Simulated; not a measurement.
Crystal: CrSBr.

```
Br Cr S
1.0
     3.54046    0.00000    0.00000
     0.00000    4.75547    0.00000
     0.00000    0.00000    8.39404
Br Cr S
2 2 2
Direct
  0.50000 0.50000 0.33404
  0.00000 0.00000 0.66596
  0.00000 0.50000 0.12126
  0.50000 0.00000 0.87874
  0.00000 0.00000 0.07050
  0.50000 0.50000 0.92950
```

The cell is a database's computed one.

- Program: an electronic-structure code
- Task: relaxation of cell and atoms
- Functional: RPBE
- Potentials or basis: built-in PAW
- Cutoff: 420 eV (not typed: the program's choice for these potentials)
- k mesh: 8 × 6 × 3
- Occupations: fermi-dirac, width 0.05 eV
- Spin: collinear spin, ferromagnetic start
- Starting moments: [0.0, 0.0, 3.0, 3.0, 0.0, 0.0] μB

At the start: volume 23.55 Å³/atom.

Task: Where does the relaxation end?

Result: It ends after 12 steps and the volume is 28.27 Å³/atom (+20.0 %); space group Pmmn (No. 59, to 0.05 Å); moment 6.00 μB per cell.

Step by step:
| step | energy change (eV) | largest force (eV/Å) | volume (Å³) |
| --- | --- | --- | --- |
| 1 | 0.0000 | 0.1708 | 141.33 |
| 2 | -0.0770 | 0.1545 | 153.27 |
| 3 | -0.0995 | 0.1414 | 157.34 |
| 4 | -0.1054 | 0.0314 | 159.35 |
| 5 | -0.1059 | 0.0044 | 159.44 |
| 6 | -0.1060 | 0.0050 | 160.09 |
| 7 | -0.1181 | 0.0043 | 160.09 |
| 8 | -0.1226 | 0.0061 | 163.26 |
| 9 | -0.1251 | 0.0191 | 168.11 |
| 10 | -0.1251 | 0.0081 | 168.80 |
| 11 | -0.1249 | 0.0021 | 169.63 |
| 12 | -0.1275 | 0.0019 | 169.63 |

Final structure:
```
Br Cr S
1.0
     3.59609    0.00000    0.00000
     0.00000    4.79745    0.00000
     0.00000    0.00000    9.83247
Br Cr S
2 2 2
Direct
  0.50000 0.50000 0.29000
  0.00000 0.00000 0.71000
  0.00000 0.50000 0.10577
  0.50000 0.00000 0.89423
  0.00000 0.00000 0.05716
  0.50000 0.50000 0.94284
```

Caveat: the volume moved by over 15 %; the plane-wave basis is chosen anew once the cell has moved, so the energies of steps on either side of that aren't comparable; this functional lacks dispersion, which binds the layers, so the pressure and a relaxed spacing across them are unreliable, and here the layers came unbound; only a ferromagnetic start was run, and an antiferromagnetic order may lie lower in energy; the PAW data sets come from PBE, with cores solved anew for the run's functional, which leaves a small shift of forces and pressure.

The RPBE cell relaxation behind this (6 atoms in its input) took 1.9 min of wall time on 2 threads of Intel Xeon Platinum 8488C (Sapphire Rapids), with a peak memory of 0.74 GiB. Launch command: `dft run input.yaml --threads 2 --pin off --max-ram 5632MiB --backend cpu --events-out ev --progress --plain --runs-dir out`. The host was shared, so the time is rough. The program was a development build.
